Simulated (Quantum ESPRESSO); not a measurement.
A calculation with Quantum ESPRESSO 7.5 of TiPt (ASE script, structure from a CIF):

The input run.py:

```python
import numpy as np
from ase.calculators.espresso import Espresso, EspressoProfile
import spglib
from ase import Atoms
from ase.io import read

atoms = read('TiPt.cif')
cell, pos, num = spglib.standardize_cell((atoms.cell[:], atoms.get_scaled_positions(), atoms.numbers), to_primitive=True, symprec=1e-4)
atoms = Atoms(numbers=num, cell=cell, scaled_positions=pos, pbc=True)

input_data = {
    'control': {'calculation': 'scf', 'prefix': 'pwscf', 'outdir': './tmp', 'tprnfor': True, 'tstress': True, 'disk_io': 'nowf'},
    'system': {'ecutwfc': 55.0, 'ecutrho': 440.0, 'nbnd': 21, 'occupations': 'smearing', 'smearing': 'fd', 'degauss': 0.00367493},
    'electrons': {'conv_thr': 4e-10, 'electron_maxstep': 120, 'mixing_beta': 0.5},
}
pseudopotentials = {'Ti': 'ti_pbe_v1.4.uspp.F.UPF', 'Pt': 'pt_pbe_v1.4.uspp.F.UPF'}
profile = EspressoProfile(command='pw.x', pseudo_dir='pseudo')
dft = Espresso(profile=profile, input_data=input_data, pseudopotentials=pseudopotentials, kpts=(8, 8, 8), koffset=(0, 0, 0))
atoms.calc = dft

print(f'energy {atoms.get_potential_energy():.8f} eV')
print('forces (eV/A)')
print(np.round(atoms.get_forces(), 6))
print('stress (eV/A^3, Voigt)')
print(np.round(atoms.get_stress(), 8))
print(f'Fermi level {dft.get_fermi_level():.4f} eV')
```

The input TiPt.cif:

```cif
data_TiPt
_cell_length_a 3.19200000
_cell_length_b 3.19200000
_cell_length_c 3.19200000
_cell_angle_alpha 90.00000000
_cell_angle_beta 90.00000000
_cell_angle_gamma 90.00000000
_space_group_name_H-M_alt 'Pm-3m'
_space_group_name_Hall '-P 4 2 3'
_space_group_IT_number 221
loop_
_space_group_symop_operation_xyz
'x,y,z'
'-x,-y,-z'
'-y,x,z'
'y,-x,-z'
'-x,-y,z'
'x,y,-z'
'y,-x,z'
'-y,x,-z'
'x,-y,-z'
'-x,y,z'
'-y,-x,-z'
'y,x,z'
'-x,y,-z'
'x,-y,z'
'y,x,-z'
'-y,-x,z'
'z,x,y'
'-z,-x,-y'
'z,-y,x'
'-z,y,-x'
'z,-x,-y'
'-z,x,y'
'z,y,-x'
'-z,-y,x'
'-z,x,-y'
'z,-x,y'
'-z,-y,-x'
'z,y,x'
'-z,-x,y'
'z,x,-y'
'-z,y,x'
'z,-y,-x'
'y,z,x'
'-y,-z,-x'
'x,z,-y'
'-x,-z,y'
'-y,z,-x'
'y,-z,x'
'-x,z,y'
'x,-z,-y'
'-y,-z,x'
'y,z,-x'
'-x,-z,-y'
'x,z,y'
'y,-z,-x'
'-y,z,x'
'x,-z,y'
'-x,z,-y'
loop_
_atom_site_label
_atom_site_type_symbol
_atom_site_symmetry_multiplicity
_atom_site_Wyckoff_symbol
_atom_site_fract_x
_atom_site_fract_y
_atom_site_fract_z
_atom_site_occupancy
Pt1 Pt 1 a 0.0000000000 0.0000000000 0.0000000000 1
Ti1 Ti 1 b 0.5000000000 0.5000000000 0.5000000000 1
```

Potentials or basis: SSSP 1.3 efficiency PBE.

Run with:

```console
$ OMP_NUM_THREADS=1 python run.py
```

Question: Write the same calculation in another form: native input, structure typed inline.

Answer: As run:

The input pw.in:

```
&CONTROL
  calculation = 'scf'
  prefix = 'pwscf'
  outdir = './tmp'
  pseudo_dir = './pseudo'
  tprnfor = .true.
  tstress = .true.
  disk_io = 'nowf'
/
&SYSTEM
  ibrav = 0
  nat = 2
  ntyp = 2
  ecutwfc = 55
  ecutrho = 440
  nbnd = 21
  occupations = 'smearing'
  smearing = 'fd'
  degauss = 0.00367493
/
&ELECTRONS
  conv_thr = 4d-10
  electron_maxstep = 120
  mixing_beta = 0.5
/
ATOMIC_SPECIES
Pt   195.0840 pt_pbe_v1.4.uspp.F.UPF
Ti    47.8670 ti_pbe_v1.4.uspp.F.UPF
CELL_PARAMETERS angstrom
   3.1920000000    0.0000000000    0.0000000000
   0.0000000000    3.1920000000    0.0000000000
   0.0000000000    0.0000000000    3.1920000000
ATOMIC_POSITIONS crystal
Pt     0.0000000000    0.0000000000    0.0000000000
Ti     0.5000000000    0.5000000000    0.5000000000
K_POINTS automatic
8 8 8 0 0 0
```

Potentials or basis: SSSP 1.3 efficiency PBE.

Command:

```bash
$ OMP_NUM_THREADS=1 pw.x -in pw.in > pw.out
```

Both were run:

|  | ASE script, structure from a CIF | native input, structure typed inline |
| --- | --- | --- |
| Pressure | -2.3 GPa | -2.3 GPa |
| Band gap on the k mesh | none (metal or under the smearing width) | none (metal or under the smearing width) |

Keys that steer only the numerical path or the files written may differ.

Cost: of two timed runs behind this (PBE single point; inputs of 2 atoms), the shorter took 32 s of wall time and the longer 33 s, on one thread of Arm Neoverse V1. The hosts were shared, so the times are rough.
